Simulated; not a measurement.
**HfRu: uniaxial strain along c**

The task here is to estimate one member of a computed series from the others.

Method: DFT PBE, scalar-relativistic, plane waves, PAW.

2 further runs of the same task are left out: 2 set aside as unsound or not needed.

### The starting structure

Symmetry: Pm-3m, No. 221, cubic system. Conventional cell: a = 3.248 Å, b = 3.248 Å, c = 3.248 Å, α = 90.00°, β = 90.00°, γ = 90.00°. Around Hf (site symmetry m-3m) lie 8 Ru at 2.81 Å. Ru (site symmetry m-3m) is surrounded by 8 Hf at 2.81 Å.

Coordinates:

```cif
data_structure
_symmetry_space_group_name_H-M 'P 1'
_symmetry_Int_Tables_number 1
_cell_length_a 3.2482
_cell_length_b 3.2482
_cell_length_c 3.2482
_cell_angle_alpha 90.000
_cell_angle_beta 90.000
_cell_angle_gamma 90.000
_cell_volume 34.27
loop_
_atom_site_label
_atom_site_type_symbol
_atom_site_fract_x
_atom_site_fract_y
_atom_site_fract_z
_atom_site_occupancy
Hf1 Hf 0.00000 0.00000 0.00000 1
Ru1 Ru 0.50000 0.50000 0.50000 1
```

It is the result of an earlier relaxation at this level (volume 17.14 Å³/atom; gap on the mesh: none (metal)).

Set-up of the first run:

The input, input.yaml:

```yaml
crystal:
  lattice:
    - [3.2481724442, 0.0, 0.0]
    - [0.0, 3.2481724442, 0.0]
    - [0.0, 0.0, 3.2481724442]
  atoms:
    - { symbol: Hf, position: [0.0, 0.0, 0.0] }
    - { symbol: Ru, position: [0.5, 0.5, 0.5] }
basis:
  ecutwfc: 420
kpoints:
  mp_grid: { grid: [14, 14, 14] }
hamiltonian:
  xc: pbe
scf:
  occupations: { method: gaussian, width: 0.1 }
output:
  forces: true
  stress: true
  eigenvalues: true
```

Among the steps run: Reference cell for the strains; The cell strained by -1.0 %; Strain +1.0 %; Strain -2.0 %; At +2.0 %; The cell strained by -3.0 %; At +3.0 %.

One table of the session follows, with a row left open; its other results are not shown here.

It belongs to the step «Energy and stress against strain (a metal throughout)». Lengths are those of the vectors of the cell that was run; stresses in GPa:

```
strain (%)  ΔE (meV/atom)  a (Å)  b (Å)  c (Å)
      -3.0           16.1  3.270  3.270  3.151
      -2.0            7.0  3.263  3.263  3.183
      -1.0            1.7  3.255  3.255  3.216
      +0.0            0.0  3.248  3.248  3.248
      +1.0              ?      ?      ?      ?
      +2.0            6.4  3.233  3.233  3.313
      +3.0           14.2  3.226  3.226  3.346
```

Q: Estimate the row for strain (%) = +1.0 from the others.

Worked estimate for «ΔE (meV/atom)». A straight line through the neighbours (0.0, 0.0) and (2.0, 6.4) gives 0.0 + (6.4 − 0.0) × (1.0 − 0.0) / (2.0 − 0.0) = 3.2; a parabola fitted to 4 rows on both sides gives 1.6.

As computed: ΔE (meV/atom): 1.6; a (Å): 3.241; b (Å): 3.241; c (Å): 3.281. In «ΔE (meV/atom)» the line misses by +1.6 and the parabola by 0.0.

ΔE is over the unstrained cell. Stress in GPa, positive in compression, on the Cartesian axes of the input. 

Wall-clock times with 2 atoms in the input: PBE single point, 3.4 s; PBE cell relaxation (7 runs), 33 to 36 s each. They ran on one thread of Arm Neoverse V1 (where recorded). This isn't a like-for-like benchmark. Some hosts were shared, so the times are rough. The program was a development build.
